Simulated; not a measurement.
The cell is COD entry 9009107, as deposited and not checked against the literature; nothing was relaxed. Its inner coordinates are ideal values, not refined ones.

An input for MgBr2 and the output that it gave: DFT, PBE, all-electron LAPW, scalar-relativistic.

```yaml
crystal:
  lattice:
    - [3.8100013907, 0.0, 0.0]
    - [-1.9050006953, 3.2995579928, 0.0]
    - [0.0, 0.0, 6.26]
  atoms:
    - { symbol: Mg, position: [0.0, 0.0, 0.0] }
    - { symbol: Br, position: [0.3333333333, 0.6666666667, 0.25] }
    - { symbol: Br, position: [0.6666666667, 0.3333333333, 0.75] }
kpoints:
  mp_grid: { grid: [9, 9, 5] }
  band_path:
    path:
      - [0.0, 0.0, 0.0]
      - [0.5, 0.0, 0.0]
      - [0.3333333333, 0.3333333333, 0.0]
      - [0.0, 0.0, 0.0]
      - [0.0, 0.0, 0.5]
      - [0.5, 0.0, 0.5]
      - [0.3333333333, 0.3333333333, 0.5]
      - [0.0, 0.0, 0.5]
      - [0.5, 0.0, 0.5]
    npoints: 8
scf:
  occupations: { method: fermi_dirac, width: 0.01 }
hamiltonian:
  xc: pbe
  pseudopotentials: { kind: all_electron, lapw: { basis_error: 0.001 } }
output:
  forces: true
  stress: true
  eigenvalues: true
  populations: true
  dos: { projected: true, de: 0.2, e_range: [-14, 8] }
```

What the program printed:

```
Mg: projections on atomic orbitals take those of the free atom 1s2 2s2 2p6 3s2, of charge +0.00 (hamiltonian.pseudopotentials.projection_atoms)
Br: projections on atomic orbitals take those of the free atom 1s2 2s2 2p6 3s2 3p6 3d10 4s2 4p5, of charge +0.00 (hamiltonian.pseudopotentials.projection_atoms)
LAPW: plane waves up to 7.098 Å⁻¹, error target 1.0e-3 eV per atom; small_component_spin mean_spin; Mg in spheres of 1.296 Å, 10 of its electrons in bands, Dirac shells []; Br in spheres of 1.404 Å, 25 of its electrons in bands, Dirac shells []
Engine: dft
Pseudopotentials: kind: all_electron
Pseudopotential: Mg, LAPW, valence charge 10, Koelling and Harmon's equation, gaussian nucleus
Pseudopotential: Br, LAPW, valence charge 25, Koelling and Harmon's equation, gaussian nucleus
Functional definition: PBE
  parameter kappa = 0.804
  parameter beta = 0.06672455060314922
  exchange = pbe_x(kappa = kappa, mu = beta*pi^2/3)
  correlation = pbe_c(beta = beta)
Crystal: 3 atoms, lattice volume = 78.696 Å³
Basis set: ecut = 191.9578079917879 eV, 465 PW (Γ), exchange–correlation at level 2
Bands: 36, of which v1, the nominal top of the filled ones, is band 30 counted from 1 (29 counted from 0)
Symmetry: 12 space group operations
Space group: P-3m1 (ITA 164), of the structure as read, at distance tolerance 4.3e-5 Å
k-points: 50 of 405
Non-local potential: Mg, projectors of the file, none
Non-local potential: Br, projectors of the file, none
Initial density: superposition of atomic densities (chi_scale 0.1, normalization cell, long waves kept (reshape's long-wave potential 0.27 eV rms))
Initial wavefunctions: plane waves of lowest kinetic energy (no species holds an atomic orbital)
Functional: x = pbe(κ = 0.804, μ = 0.2195149727645171), c = pbe(β = 0.06672455060314922)
iter 1 solved again at ethr=1.05e-3 eV; its pass at ethr=1.00e-1 eV (dr2=6.30e-1 eV) is discarded
SCF iter   1: F=—  HF=-147306.371060 eV  |F-HF|=—  |Δ(HF+E_count)|=         —  Δρ=2.10e-2  dr2=6.29e-1  ethr=1.05e-3  ⟨swp⟩=2.0  Hψ=11399  notcnv=0
preconditioner: auto → Resta (q_TF=auto, 2.608 Å⁻¹)  ε∞=2.7  [insulator: Δε(μ)=4.587 eV  Ē_g=12.925 eV  σ=0.010 eV  W_gap=1.00  n_scr=22 (ndim 8)  ℏωp=16.7 eV  f_vac=0.158  D(μ)=0.00/eV (n_scr^D=0)  ε∞_Penn≈2.7]
SCF iter   2: F=—  HF=-147306.158578 eV  |F-HF|=—  |Δ(HF+E_count)|=   2.12e-1  Δρ=1.08e-2  dr2=1.50e-1  ethr=1.05e-3  ⟨swp⟩=2.1  Hψ=5511  notcnv=0
SCF iter   3: F=—  HF=-147306.143983 eV  |F-HF|=—  |Δ(HF+E_count)|=   1.46e-2  Δρ=4.23e-3  dr2=2.44e-2  ethr=2.50e-4  ⟨swp⟩=2.0  Hψ=5501  notcnv=0
iter 4 solved again at ethr=1.49e-6 eV; its pass at ethr=4.06e-5 eV (dr2=8.91e-4 eV) is discarded
SCF iter   4: F=—  HF=-147306.147468 eV  |F-HF|=—  |Δ(HF+E_count)|=         —  Δρ=8.44e-4  dr2=8.92e-4  ethr=1.49e-6  ⟨swp⟩=2.0  Hψ=9393  notcnv=0
the basis was enlarged: its passes take 137.9 KiB over the memory plan, 1 of 1 planned eigensolver slots
SCF iter   5: F=—  HF=-147306.147323 eV  |F-HF|=—  |Δ(HF+E_count)|=   1.45e-4  Δρ=2.05e-4  dr2=4.18e-5  ethr=1.49e-6  ⟨swp⟩=3.0  Hψ=5645  notcnv=0
SCF iter   6: F=—  HF=-147306.147381 eV  |F-HF|=—  |Δ(HF+E_count)|=   5.86e-5  Δρ=5.75e-5  dr2=3.16e-6  ethr=6.97e-8  ⟨swp⟩=3.0  Hψ=5478  notcnv=0
SCF iter   7: F=—  HF=-147306.147385 eV  |F-HF|=—  |Δ(HF+E_count)|=   4.10e-6  Δρ=2.38e-5  dr2=7.56e-7  ethr=5.26e-9  ⟨swp⟩=3.0  Hψ=5376  notcnv=0
SCF iter   8: F=-147306.147387 eV  HF=-147306.147387 eV  |F-HF|=6.07e-8  |Δ(HF+E_count)|=   1.84e-6  Δρ=4.74e-6  dr2=2.77e-8  ethr=1.26e-9  ⟨swp⟩=3.0  Hψ=5531  notcnv=0
SCF 1 converged in 8 iterations: F = -147306.147387 eV  dr2 = 2.77e-8
NSCF: frozen V_eff on 65 k-points
SCF converged after 8 iterations
Free energy (F): -147306.147387 eV
Harris-Foulkes:  -147306.147387 eV  (|F-HF|=6.07e-8)
Internal energy: -147306.147387 eV  (E = F + TS)
E sigma→0 (E₀):  -147306.147387 eV
Fermi energy:    6.540093 eV
--- Per-component energies (eV) ---
  E_band       = -4293.247560
  E_kinetic    = 150878.504146
  E_xc         = -5471.908913
  E_electrostatic = -292712.742621  (all electrons and nuclei)
  E_smearing   = -0.000000  (= −TS)
  E_closure    = 0.000000  (closes the sum)
  E_atoms      = -147296.945268  (free atoms, spherical and without spin; not in F)
  Σ components = -147306.147387   (vs F -147306.147387, Δ=0.00e0)
  Basis errors (estimates in eV, not in F): energy 4.3e-4 per atom: plane waves 4.0e-4 (2.2e-4 summed), levels above the bands 0.0e0, relativity 6.3e-9, radial functions 3.5e-5, core shells 7.3e-10; eigenvalues (radial functions only) 5.1e-6; not estimated: angular momenta, meshes, grids; target (lapw.basis_error) 1.0e-3; muffin-tin radii Mg 1.296 Å, Br 1.404 Å
--- Forces (eV/Å), atoms counted from 1 ---
  atom   1  Mg    -0.00000000    -0.00000000     0.00000000
  atom   2  Br     0.00000000    -0.00000000    -0.34582835
  atom   3  Br    -0.00000000     0.00000000     0.34582835
  max |Σ_I F_I| component: 1.16e-18 eV/Å
--- Stress (GPa, compression-positive) ---
        1.147610       0.000000       0.000000
       -0.000000       1.147610      -0.000000
        0.000000      -0.000000       0.070279
  P = ⅓ Tr σ = 0.7885 GPa (7.885 kbar)
--- Band table (eV; the first three rows and the last of 50) ---
  k-point 0: bands = ["-225.8992", "-225.8992", "-161.3159", "-161.3159", "-161.3159", "-161.3159", "-161.3133", "-161.3133", "-70.0159", "-54.6140", "-54.6140", "-54.6140", "-54.6140", "-54.6118", "-54.6118", "-54.6118", "-54.6118", "-54.6105", "-54.6105", "-36.7708", "-36.7708", "-36.7673", "-9.4152", "-8.7750", "0.8918", "3.9666", "3.9666", "4.3531", "4.3531", "4.4046", "8.6748", "10.4313", "13.4340", "13.4340", "13.9792", "14.7497"]
  k-point 1: bands = ["-225.8992", "-225.8992", "-161.3159", "-161.3159", "-161.3159", "-161.3159", "-161.3133", "-161.3133", "-70.0159", "-54.6140", "-54.6140", "-54.6140", "-54.6140", "-54.6118", "-54.6118", "-54.6118", "-54.6118", "-54.6105", "-54.6105", "-36.7708", "-36.7708", "-36.7674", "-9.3693", "-8.8334", "1.1068", "3.9494", "3.9961", "3.9961", "4.3219", "4.3219", "9.1119", "10.4562", "13.3521", "13.3521", "13.9300", "14.5834"]
  k-point 2: bands = ["-225.8992", "-225.8992", "-161.3159", "-161.3159", "-161.3159", "-161.3159", "-161.3133", "-161.3133", "-70.0159", "-54.6141", "-54.6141", "-54.6140", "-54.6140", "-54.6118", "-54.6118", "-54.6118", "-54.6118", "-54.6105", "-54.6105", "-36.7708", "-36.7708", "-36.7674", "-9.2618", "-8.9608", "1.6234", "3.1221", "4.0625", "4.0625", "4.2525", "4.2525", "9.8417", "10.4373", "13.2474", "13.2474", "13.8547", "14.3469"]
  k-point 49: bands = ["-225.8992", "-225.8992", "-161.3159", "-161.3159", "-161.3159", "-161.3159", "-161.3133", "-161.3133", "-70.0158", "-54.6140", "-54.6139", "-54.6139", "-54.6139", "-54.6118", "-54.6118", "-54.6118", "-54.6118", "-54.6104", "-54.6104", "-36.7730", "-36.7730", "-36.7668", "-8.6242", "-8.6242", "1.5394", "1.7493", "1.7493", "2.3303", "3.8150", "3.8150", "10.7797", "11.6668", "11.6668", "13.8405", "14.3628", "15.1151"]
--- Löwdin populations: 3 sites ---
  site symbol       q [e]
     0     Mg     10.5817
     1     Br     35.6104
     2     Br     35.6104
  spilling = 0.002409 (of n_electrons = 82.000000)
```

Cost: the run behind this (3 atoms in its input) needed 19 s of wall time on one thread (processor not recorded). The program was a development build.
